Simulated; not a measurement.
**MgSe under changes of volume**

One of the cells (26.170 Å³/atom); the others are scaled copies at fixed shape and fractional positions:

```
Se Mg
1.0
     0.00000    2.96893    2.96893
     2.96893    0.00000    2.96893
     2.96893    2.96893    0.00000
Se Mg
1 1
Cartesian
  4.4534 4.4534 4.4534
  0.0000 0.0000 0.0000
```

The cell comes from a database or a generator and needn't be the stable form of this composition.

| Property | Result |
| --- | --- |
| Program | unnamed code |
| Functional | r2SCAN |
| Potentials or basis | built-in PAW |
| Cutoff | 500 eV (not typed: the program's choice for these potentials) |
| k mesh | 8 × 8 × 8 |
| Occupations | fermi-dirac, width 0.05 eV |
| Spin | no spin polarisation |

```csv
volume (Å³/atom),energy over the lowest point (meV/atom),pressure (GPa),gap on the mesh (eV)
24.600,18.75,3.8,3.65
25.123,8.58,2.5,3.55
25.646,2.46,1.3,3.45
26.170,0.00,0.2,3.36
26.693,0.84,-0.7,3.26
27.216,4.68,-1.6,3.17
27.740,?,?,?
```

Task: What does the run at 27.740 Å³/atom give?

Result: Energy over the lowest point 11.22 meV/atom; pressure -2.4 GPa; gap on the mesh 3.09 eV.

Worked out: A Birch-Murnaghan fit of order 3 (a polynomial in V^(-2/3)) to the other rows has its minimum at 26.29 Å³/atom with B0 = V·E''(V) = 50 GPa and B' = 4.1. It gives 11.23 meV/atom at 27.740 Å³/atom, against the run's 11.22, and -dE/dV = -2.4 GPa, against -2.4. A straight line through the other rows of the gap, of slope -4.75 eV per unit of ln V (its deformation potential), extrapolates to 3.08 eV, against the run's 3.09.

Energies are extrapolated to zero smearing.

Caveats: the PAW data sets come from PBE, with cores solved anew for the run's functional, which leaves a small shift of forces and pressure.

Spin-orbit coupling on Se is left out.

Run times: 7 timed runs behind this (r2SCAN single point; inputs of 2 atoms) needed 2.9 to 5.2 s of wall time each (median 3.7 s), on 2 threads of Intel Xeon at 2.7 GHz. Launch command: `dft run input.yaml --threads 2 --pin off --max-ram 5632MiB --backend cpu --events-out ev --progress --plain --runs-dir out`. The hosts were shared, so the times are rough. The program was a development build.
